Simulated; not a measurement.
**What DFT gives for KInTe2**

```
In Te K
1.0
    -4.27238    4.27238    3.70574
     4.27238   -4.27238    3.70574
     4.27238    4.27238   -3.70574
In Te K
2 4 2
Direct
  0.75000 0.25000 0.50000
  0.25000 0.75000 0.50000
  0.67700 0.17700 0.85400
  0.17700 0.32300 0.50000
  0.32300 0.82300 0.14600
  0.82300 0.67700 0.50000
  0.25000 0.25000 0.00000
  0.75000 0.75000 0.00000
```

Single point with PBE, no spin polarisation. Cutoff 420 eV, PAW datasets, 5×5×5 Γ-centred k mesh, fermi-dirac filling (width 0.1 eV).

Band edges: Within 0.7 eV of the edges, the states project mainly on Te p (95 %) below the gap and on Te p (46 %) and In s (37 %) above it.
Charges: Bader charges in e: K +0.78, In +0.74, Te -0.76. In the mean K gives up most and Te takes most.
Electronic structure: The gap is 1.00 eV, indirect (the least direct gap found is 1.21 eV). A semilocal functional usually gives too small a gap.
Contacts: In–Te at 2.83 Å: least valence density 0.35 e/Å³ and ELF 0.51 there. K–Te at 3.65 Å: least valence density 0.06 e/Å³ and ELF 0.04 there, a closed-shell (ionic or weak) contact. K–K at 3.71 Å: least valence density 0.02 e/Å³ and ELF 0.00 there, so no covalent bond. These are pseudo-fields; inside the PAW spheres they differ from the all-electron ones.
Formation energy: -0.70 eV an atom against the elements' usual phases (free molecules for gases, crystals otherwise, with no correction for O₂ or N₂), so it is bound against them; other compounds may still compete. Relaxing would lower it.

Origin: a database entry at a rescaled volume. Caveats: no spin-orbit coupling, which can shift this gap by tenths of an eV; the mesh misses a band edge that the path finds.

Run time: the run behind this (8 atoms in its input) took 58 s (wall time) on one thread (processor not recorded). The program was a development build.
